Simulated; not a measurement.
Crystal: CuS.

```xyz
2
Lattice="0.0000 2.4399 2.4399 2.4399 0.0000 2.4399 2.4399 2.4399 0.0000" Properties=species:S:1:pos:R:3 pbc="T T T"
Cu    0.0000    0.0000    0.0000
S     2.4399    2.4399    2.4399
```

Measurements of this composition are mostly on another form, of space group No. 194.

Base run:

```yaml
Program: an electronic-structure code
Functional: r2SCAN
Potentials_or_basis: built-in PAW
Cutoff: 500 eV
Density_cutoff: 2000 eV
k_mesh: 9 × 9 × 9
Occupations: gaussian, width 0.1 eV
Spin: no spin polarisation
Hubbard_terms: Cu d U = 6.2 eV
```

Its results: band gap on the k mesh none (metal or under the smearing width); pressure 0.6 GPa.

Q: The run is repeated on the same cell with these changes: functional from r2SCAN to PBEsol; cutoff from 500 eV to 420 eV; density cutoff from 2000 eV to 1680 eV; hubbard terms from Cu d U = 6.2 eV to none; hubbard projectors from ortho-atomic (the default) to none. What comes out?

A: Band gap on the k mesh none (metal or under the smearing width); pressure -5.3 GPa.

Several settings changed at once, so the effect can't be laid on one alone.

Caveats: the run has no spin polarisation; the PAW data sets come from PBE, with cores solved anew for the run's functional, which leaves a small shift of forces and pressure; U without spin polarisation on a metal has little footing (some runs).

Not every run made on this cell is shown here.

Wall times with 2 atoms in the input: PBEsol single point, 1.1 s; r2SCAN+U single point, 2.7 s. They ran on one thread of Intel Xeon at 2.3 GHz. Launch command: `dft run input.yaml --threads 1 --pin off --max-ram 3584MiB --backend cpu --events-out ev --progress --plain --runs-dir out`. The times give a sense of scale, and aren't a controlled comparison. The hosts were shared, and the program was a development build.
